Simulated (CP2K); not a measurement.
Ni3Ge:

```
Ge Ni
1.0
     3.53033    0.00000    0.00000
     0.00000    3.53033    0.00000
     0.00000    0.00000    3.53033
Ge Ni
1 3
Direct
  0.00000 0.00000 0.00000
  0.50000 0.50000 0.00000
  0.00000 0.50000 0.50000
  0.50000 0.00000 0.50000
```

The cell comes from a database or a generator and needn't be the stable form of this composition.

- Program: CP2K 2026.2
- Task: single point
- Functional: PBEsol
- Potentials or basis: POTENTIAL_UZH Ge GTH-PBE-q4; GTH_POTENTIALS Ni GTH-PBE-q18; TZVP-MOLOPT-PBE-GTH, TZVP-MOLOPT-SR-GTH basis
- Density cutoff: 8163 eV
- k mesh: 8 × 8 × 8
- Occupations: fermi-dirac, width 0.05 eV
- Spin: collinear spin, ferromagnetic start
- Starting moments: [0.0, 1.0, 1.0, 1.0] μB

On this cell: pressure 2.4 GPa; largest force zero by symmetry; net moment 0.00 μB per cell.

The same run follows on a disturbed copy (atoms moved at random, drawn with an rms of 0.05 Å):

```xyz
4
Lattice="3.5303 0.0000 0.0000 0.0000 3.5303 0.0000 0.0000 0.0000 3.5303" Properties=species:S:1:pos:R:3 pbc="T T T"
Ge    0.0523    0.0217   -0.0148
Ni    1.7322    1.7644    0.0125
Ni   -0.0162    1.7548    1.7698
Ni    1.7207    0.0088    1.7539
```

Q: What does the disturbed cell give?

A: The energy moves by +10.3 meV/atom; pressure 2.9 GPa; largest force 0.739 eV/Å; net moment 0.00 μB per cell.

Forces in eV/Å, atoms in the order of the input:
```
Ge  -0.702 -0.220  0.070
Ni   0.462  0.157 -0.133
Ni  -0.336  0.227 -0.023
Ni   0.575 -0.163  0.097
```

Stress tensor (GPa, compression positive):
```
 2.84  0.11 -0.03
 0.11  2.97 -0.08
-0.03 -0.08  3.00
```

Caveats: the potentials were made for another functional, which shifts forces and pressure; the basis of atomic orbitals isn't converged, which shifts pressures, moduli and gaps.

Cost: of two timed runs behind this (PBEsol single point; inputs of 4 atoms), the shorter took 81 s of wall time and the longer 3.4 min, on 3 MPI ranks of Arm Neoverse V2. Launch command: `OMP_NUM_THREADS=1 mpirun -n 3 cp2k.psmp -i ni3ge_scf.inp -o ni3ge_scf.out`. The hosts were shared with other jobs, which can slow a run.
